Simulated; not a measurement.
LuAs:

```
Lu As
1.0
     0.00000    2.83819    2.83819
     2.83819    0.00000    2.83819
     2.83819    2.83819    0.00000
Lu As
1 1
Direct
  0.50000 0.50000 0.50000
  0.00000 0.00000 0.00000
```

The cell is a database's computed one.

```yaml
Program: an electronic-structure code
Task: relaxation of cell and atoms
Functional: PBEsol
Dispersion: D3(BJ)
Potentials_or_basis: all-electron LAPW, scalar-relativistic
Basis_error_allowed: 0.001 eV/atom
k_mesh: 8 × 8 × 8
Occupations: fermi-dirac, width 0.05 eV
Spin: no spin polarisation
```

At the start: volume 22.86 Å³/atom.

Where does the relaxation end?

Over 5 steps the energy falls by 31.3 meV/atom and the volume is 21.25 Å³/atom (-7.0 %); space group Fm-3m (No. 225, to 0.05 Å).

Step by step:
| step | energy change (eV) | largest force (eV/Å) | volume (Å³) |
| --- | --- | --- | --- |
| 1 | 0.0000 | 0.0000 | 45.73 |
| 2 | -0.0619 | 0.0000 | 42.83 |
| 3 | -0.0625 | 0.0000 | 42.48 |
| 4 | -0.0626 | 0.0000 | 42.51 |
| 5 | -0.0626 | 0.0000 | 42.51 |

Final structure:
```yaml
crystal:
  lattice:
    - [0.00000, 2.77002, 2.77002]
    - [2.77002, 0.00000, 2.77002]
    - [2.77002, 2.77002, 0.00000]
  atoms:
    - { symbol: Lu, position: [0.50000, 0.50000, 0.50000] }
    - { symbol: As, position: [0.00000, 0.00000, 0.00000] }
```

The PBEsol+D3(BJ) cell relaxation behind this (2 atoms in its input) took 44 s (wall time) on one thread of Arm Neoverse V1, with a peak memory of 0.33 GiB. Command: `dft run input.yaml --threads 1 --pin off --max-ram 3072MiB --backend cpu --events-out ev --progress --plain --runs-dir out`. The host was shared, so the time is rough. The program was a development build.
